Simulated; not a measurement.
# Sn (Fd-3m) in the unnamed code: further runs

Runs on Sn. Level: PBE. Tasks: single point, equation of state.

All numbers are computed with the unnamed code; they aren't measurements. Logs are shortened: lines on timing, memory, paths and dates and some standing lists are left out, and cuts for length are marked.

**1. Starting point**

Symmetry: Fd-3m, No. 227, cubic system. The conventional cell has a = 6.467 Å, b = 6.467 Å, c = 6.467 Å, α = 90.00°, β = 90.00°, γ = 90.00°. Around Sn (site symmetry -43m) lie 4 Sn at 2.80 Å.

This isn't the form of Sn at room conditions, which is tetragonal (white tin).

**2. Single point, PBE, 31.77 Å³/atom (volume scaled by 0.94)**

File input.yaml:

```yaml
crystal:
  lattice:
    - [0.0, 3.1673376916, 3.1673376916]
    - [3.1673376916, 0.0, 3.1673376916]
    - [3.1673376916, 3.1673376916, 0.0]
  atoms:
    - { symbol: Sn, position: [0.75, 0.75, 0.75] }
    - { symbol: Sn, position: [0.5, 0.5, 0.5] }
hamiltonian:
  xc: pbe
  pseudopotentials: { kind: paw, source: jth }
kpoints:
  mp_grid: { grid: [7, 7, 7] }
scf:
  occupations: { method: fermi_dirac, width: 0.05 }
output:
  forces: true
  stress: true
  eigenvalues: true
  write_density: true
  write_potential: true
  elf: true
  volumetric_format: npy
```

Potentials or basis: JTH PAW.

Launch:

```
$ dft run input.yaml --threads 2 --pin off --max-ram 5632MiB --backend cpu --events-out ev --progress --plain --runs-dir out
```

Output:

```text
Warning: the checks of this Sn dataset prove no rule for summing its radial tables, as where they were carried onto another mesh than they were made on, and Gregory's rule is taken, under which a leading mesh point left out moves its sums only by what lay on the interval it spanned. That does not make them correct, and they differ from Quantum ESPRESSO's on this file; a re-export a fraction of a mesh step off can move them. hamiltonian.pseudopotentials.radial_quadrature: simpson_from_first_knot sums it by `pw.x`'s rule; on a PAW file no value gives `pw.x`'s numbers. What more to know: hamiltonian.pseudopotentials.radial_quadrature, in the input reference
Warning: RAYON_NUM_THREADS=2 ignored (pool sized by the plan → 2); use --threads N
Engine: dft, aarch64-unknown-linux-gnu
Pseudopotentials: kind: paw
Pseudopotential: Sn, paw, valence charge 14, recommended cutoff 6600 eV (normal), Sn.paw
Functional definition: PBE
  parameter kappa = 0.804
  parameter beta = 0.06672455060314922
  exchange = pbe_x(kappa = kappa, mu = beta*pi^2/3)
  correlation = pbe_c(beta = beta)
Crystal: 2 atoms, lattice volume = 63.550 Å³
Basis set: ecut = 6600 eV, 77377 PW (Γ), exchange–correlation on 240×240×240 points (8 copies of the dense FFT grid, shifted against one another)
Bands: 18, of which v1, the nominal top of the filled ones, is band 14 counted from 1 (13 counted from 0)
Symmetry: 48 space group operations
Space group: Fd-3m (ITA 227), of the structure as read, at distance tolerance 4.0e-5 Å
k-points: 20 of 343
Non-local potential: Sn, projectors of the file, l = 0: 2, l = 1: 2, l = 2: 2
PAW form: soft (Blöchl's): semilocal exchange-correlation on the pseudo side does not see the compensation charge
PAW one-centre angular grid: Sn, 590 points (default); XC on 96 Gauss nodes
Initial density: superposition of atomic densities (chi_scale 0.1, normalization cell)
Initial wavefunctions: pseudopotential atomic-orbital guess
Functional: x = pbe(κ = 0.804, μ = 0.2195149727645171), c = pbe(β = 0.06672455060314922)
SCF iter   1: F=—  HF=-12028.810721 eV  |F-HF|=—  |Δ(HF+E_count)|=         —  Δρ=2.42e-2  dr2=3.88e-1  ethr=3.10e-3  ⟨swp⟩=8.4  Hψ=2364  notcnv=0
preconditioner: auto → none  [insulator: Δε(μ)=0.262 eV  Ē_g=20.358 eV  σ=0.050 eV  W_gap=0.53  n_scr=14 (ndim 8)  ℏωp=24.6 eV  f_vac=0.000  D(μ)=0.16/eV (n_scr^D=0)  ε∞_Penn≈2.5]
SCF iter   2: F=—  HF=-12028.759724 eV  |F-HF|=—  |Δ(HF+E_count)|=   5.10e-2  Δρ=1.13e-2  dr2=7.48e-2  ethr=1.39e-3  ⟨swp⟩=2.0  Hψ=588  notcnv=0
SCF iter   3: F=—  HF=-12028.756904 eV  |F-HF|=—  |Δ(HF+E_count)|=   2.82e-3  Δρ=1.27e-3  dr2=5.97e-4  ethr=2.67e-4  ⟨swp⟩=2.1  Hψ=519  notcnv=0
SCF iter   4: F=—  HF=-12028.757303 eV  |F-HF|=—  |Δ(HF+E_count)|=   3.98e-4  Δρ=6.99e-4  dr2=1.33e-4  ethr=2.13e-6  ⟨swp⟩=2.0  Hψ=642  notcnv=0
SCF iter   5: F=—  HF=-12028.757321 eV  |F-HF|=—  |Δ(HF+E_count)|=   1.88e-5  Δρ=7.75e-5  dr2=1.73e-6  ethr=4.76e-7  ⟨swp⟩=2.0  Hψ=636  notcnv=0
SCF iter   6: F=—  HF=-12028.757270 eV  |F-HF|=—  |Δ(HF+E_count)|=   5.10e-5  Δρ=1.83e-5  dr2=1.12e-7  ethr=3.57e-10  ⟨swp⟩=11.2  Hψ=2964  notcnv=0
SCF iter   7: F=-12028.757270 eV  HF=-12028.757270 eV  |F-HF|=2.86e-10  |Δ(HF+E_count)|=   3.76e-8  Δρ=5.00e-7  dr2=1.20e-10  ethr=3.57e-10  ⟨swp⟩=8.8  Hψ=2420  notcnv=0
SCF 1 converged in 7 iterations: F = -12028.757270 eV  dr2 = 1.20e-10
SCF converged after 7 iterations
Free energy (F): -12028.757270 eV
Harris-Foulkes:  -12028.757270 eV  (|F-HF|=2.86e-10)
Internal energy: -12028.755827 eV  (E = F + TS)
E sigma→0 (E₀):  -12028.756549 eV
Entropy (-TS):   -0.001444 eV (-0.722 meV/atom)
Fermi energy:    8.436574 eV
--- Per-component energies (eV) ---
  E_band       = -237.404646
  E_kinetic    = 638.963444
  E_local      = -4065.924434  (includes V_loc(G=0)·N_el)
  E_nonlocal   = 1540.563054
  E_hartree    = 1552.918590
  E_xc         = -374.588935
  E_vxc        = -249.287970  (∫ρ·V_xc dr)
  E_paw        = -8920.671190  (= ΣΔE_a)
  E_vpaw       = -1207.556274  (= ΣTr[D̂ρ^β])
  E_aug_tail   = -0.000007  (compensation charges beyond the density's cutoff)
  E_ewald      = -2400.016350
  E_smearing   = -0.001444  (= −TS)
  E_closure    = 0.000000  (closes the sum)
  Σ components = -12028.757270   (vs F -12028.757270, Δ=0.00e0)
--- Forces (eV/Å), atoms counted from 1 ---
  atom   1  Sn    -0.00000000     0.00000000    -0.00000000
  atom   2  Sn    -0.00000000     0.00000000    -0.00000000
  max |Σ_I F_I| component: 1.85e-16 eV/Å
--- Stress (GPa, compression-positive) ---
        7.626268       0.000000       0.000000
        0.000000       7.626268       0.000000
        0.000000      -0.000000       7.626268
  P = ⅓ Tr σ = 7.6263 GPa (76.263 kbar)
--- Band table (eV; the first three rows and the last of 20) ---
  k-point 0: bands = ["-13.4896", "-13.4896", "-13.4896", "-13.4219", "-13.4219", "-13.0458", "-13.0458", "-13.0458", "-13.0299", "-13.0299", "-2.7533", "8.2339", "8.4592", "8.4592", "8.4592", "10.5315", "10.5315", "10.5315"]
  k-point 1: bands = ["-13.5060", "-13.5060", "-13.4841", "-13.3985", "-13.3985", "-13.0749", "-13.0749", "-13.0533", "-13.0050", "-13.0050", "-2.5410", "5.9986", "8.0637", "8.0637", "9.1599", "11.0262", "11.0262", "11.6101"]
  k-point 2: bands = ["-13.5245", "-13.5245", "-13.4712", "-13.3661", "-13.3661", "-13.1024", "-13.1024", "-13.0706", "-12.9848", "-12.9848", "-1.9345", "3.7201", "7.4973", "7.4973", "8.7941", "11.5789", "11.5789", "13.7070"]
  k-point 19: bands = ["-13.5779", "-13.5625", "-13.3638", "-13.2813", "-13.2582", "-13.2180", "-13.2115", "-13.1463", "-12.9392", "-12.9240", "0.1859", "1.1352", "4.6932", "5.5824", "10.6384", "12.4939", "13.0191", "13.0642"]
```

It took 48 s on 2 threads of Arm Neoverse V2, shared host; peak memory 3 GiB.

Results:

```
Free energy            : -12028.7573 eV
Pressure               : 7.6 GPa
Band gap on the k mesh : none (metal or under the smearing width)
```

**3. Single point, PBE, 32.45 Å³/atom (volume scaled by 0.96)**

File input.yaml:

```yaml
crystal:
  lattice:
    - [0.0, 3.1896436215, 3.1896436215]
    - [3.1896436215, 0.0, 3.1896436215]
    - [3.1896436215, 3.1896436215, 0.0]
  atoms:
    - { symbol: Sn, position: [0.75, 0.75, 0.75] }
    - { symbol: Sn, position: [0.5, 0.5, 0.5] }
hamiltonian:
  xc: pbe
  pseudopotentials: { kind: paw, source: jth }
kpoints:
  mp_grid: { grid: [7, 7, 7] }
scf:
  occupations: { method: fermi_dirac, width: 0.05 }
output:
  forces: true
  stress: true
  eigenvalues: true
```

Potentials or basis: JTH PAW.

Launch:

```
$ dft run input.yaml --threads 2 --pin off --max-ram 5632MiB --backend cpu --events-out ev --progress --plain --runs-dir out
```

It took 34 s on 2 threads of Arm Neoverse V2, shared host; peak memory 3 GiB.

Results (log left out):

```
Free energy            : -12028.8156 eV
Pressure               : 6.2 GPa
Band gap on the k mesh : none (metal or under the smearing width)
```

**4. Single point, PBE, 33.13 Å³/atom (volume scaled by 0.98)**

input.yaml: that of step 3 with these lines changed.

```diff
@@ -2,5 +2,5 @@
   lattice:
-    - [0.0, 3.1896436215, 3.1896436215]
-    - [3.1896436215, 0.0, 3.1896436215]
-    - [3.1896436215, 3.1896436215, 0.0]
+    - [0.0, 3.2116418589, 3.2116418589]
+    - [3.2116418589, 0.0, 3.2116418589]
+    - [3.2116418589, 3.2116418589, 0.0]
   atoms:
```

Launch:

```
$ dft run input.yaml --threads 2 --pin off --max-ram 5632MiB --backend cpu --events-out ev --progress --plain --runs-dir out
```

Wall time 37 s (2 threads of Arm Neoverse V2, shared host); peak memory 3.3 GiB.

Results (log left out):

| Item | Value |
| --- | --- |
| Free energy | -12028.8627 eV |
| Pressure | 5.0 GPa |
| Band gap on the k mesh | none (metal or under the smearing width) |

**5. Single point, PBE, 33.80 Å³/atom**

input.yaml: that of step 4 with these lines changed.

```diff
@@ -2,5 +2,5 @@
   lattice:
-    - [0.0, 3.2116418589, 3.2116418589]
-    - [3.2116418589, 0.0, 3.2116418589]
-    - [3.2116418589, 3.2116418589, 0.0]
+    - [0.0, 3.2333428, 3.2333428]
+    - [3.2333428, 0.0, 3.2333428]
+    - [3.2333428, 3.2333428, 0.0]
   atoms:
```

Launch:

```
$ dft run input.yaml --threads 2 --pin off --max-ram 5632MiB --backend cpu --events-out ev --progress --plain --runs-dir out
```

It took 40 s on 2 threads of Arm Neoverse V2, shared host; peak memory 3.3 GiB.

Results (log left out):

| Item | Value |
| --- | --- |
| Free energy | -12028.8997 eV |
| Pressure | 3.8 GPa |
| Band gap on the k mesh | none (metal or under the smearing width) |

**6. Single point, PBE, 34.48 Å³/atom (volume scaled by 1.02)**

input.yaml: that of step 5 with these lines changed.

```diff
@@ -2,5 +2,5 @@
   lattice:
-    - [0.0, 3.2333428, 3.2333428]
-    - [3.2333428, 0.0, 3.2333428]
-    - [3.2333428, 3.2333428, 0.0]
+    - [0.0, 3.2547562903, 3.2547562903]
+    - [3.2547562903, 0.0, 3.2547562903]
+    - [3.2547562903, 3.2547562903, 0.0]
   atoms:
```

Potentials or basis: JTH PAW.

Launch:

```
$ dft run input.yaml --threads 2 --pin off --max-ram 5632MiB --backend cpu --events-out ev --progress --plain --runs-dir out
```

Run time: 38 s. Hardware: 2 threads of Arm Neoverse V2, shared host; peak memory 3.4 GiB.

Results (log left out):

- Free energy: -12028.9277 eV
- Pressure: 2.8 GPa
- Band gap on the k mesh: none (metal or under the smearing width)

**7. Single point, PBE, 35.16 Å³/atom (volume scaled by 1.04)**

input.yaml: that of step 6 with these lines changed.

```diff
@@ -2,5 +2,5 @@
   lattice:
-    - [0.0, 3.2547562903, 3.2547562903]
-    - [3.2547562903, 0.0, 3.2547562903]
-    - [3.2547562903, 3.2547562903, 0.0]
+    - [0.0, 3.2758916636, 3.2758916636]
+    - [3.2758916636, 0.0, 3.2758916636]
+    - [3.2758916636, 3.2758916636, 0.0]
   atoms:
@@ -19 +19,5 @@
   eigenvalues: true
+  write_density: true
+  write_potential: true
+  elf: true
+  volumetric_format: npy
```

Launch:

```
$ dft run input.yaml --threads 2 --pin off --max-ram 5632MiB --backend cpu --events-out ev --progress --plain --runs-dir out
```

Run time: 54 s. Hardware: 2 threads of Arm Neoverse V2, shared host; peak memory 3.5 GiB.

The run converged. Its results:

* Free energy: -12028.9476 eV
* Pressure: 1.9 GPa
* Band gap on the k mesh: none (metal or under the smearing width)

**8. Single point, PBE, 35.83 Å³/atom (volume scaled by 1.06)**

File input.yaml:

```yaml
crystal:
  lattice:
    - [0.0, 3.2967577782, 3.2967577782]
    - [3.2967577782, 0.0, 3.2967577782]
    - [3.2967577782, 3.2967577782, 0.0]
  atoms:
    - { symbol: Sn, position: [0.75, 0.75, 0.75] }
    - { symbol: Sn, position: [0.5, 0.5, 0.5] }
hamiltonian:
  xc: pbe
  pseudopotentials: { kind: paw, source: jth }
kpoints:
  mp_grid: { grid: [7, 7, 7] }
scf:
  occupations: { method: fermi_dirac, width: 0.05 }
output:
  forces: true
  stress: true
  eigenvalues: true
```

Launch:

```
$ dft run input.yaml --threads 2 --pin off --max-ram 5632MiB --backend cpu --events-out ev --progress --plain --runs-dir out
```

Wall time 38 s (2 threads of Arm Neoverse V2, shared host); peak memory 3.5 GiB.

The run converged. Its results:

```
Free energy            : -12028.9603 eV
Pressure               : 1.1 GPa
Band gap on the k mesh : none (metal or under the smearing width)
```

**9. Equation of state, PBE**

Potentials or basis: JTH PAW.

No new run: the results of the series are fitted here.

What came out:

```yaml
Equilibrium_volume: "36.88 Å³/atom (rough: see the caveat)"
Bulk_modulus: 36 GPa (rough)
```

Energy against volume, from the lowest point:
```tsv
volume (Å³/atom)	energy (meV/atom)
31.775	101.50
32.451	72.33
33.127	48.78
33.803	30.27
34.479	16.28
35.155	6.33
35.831	0.00
```

Caveat: the minimum lies near or beyond the end of the volumes run.
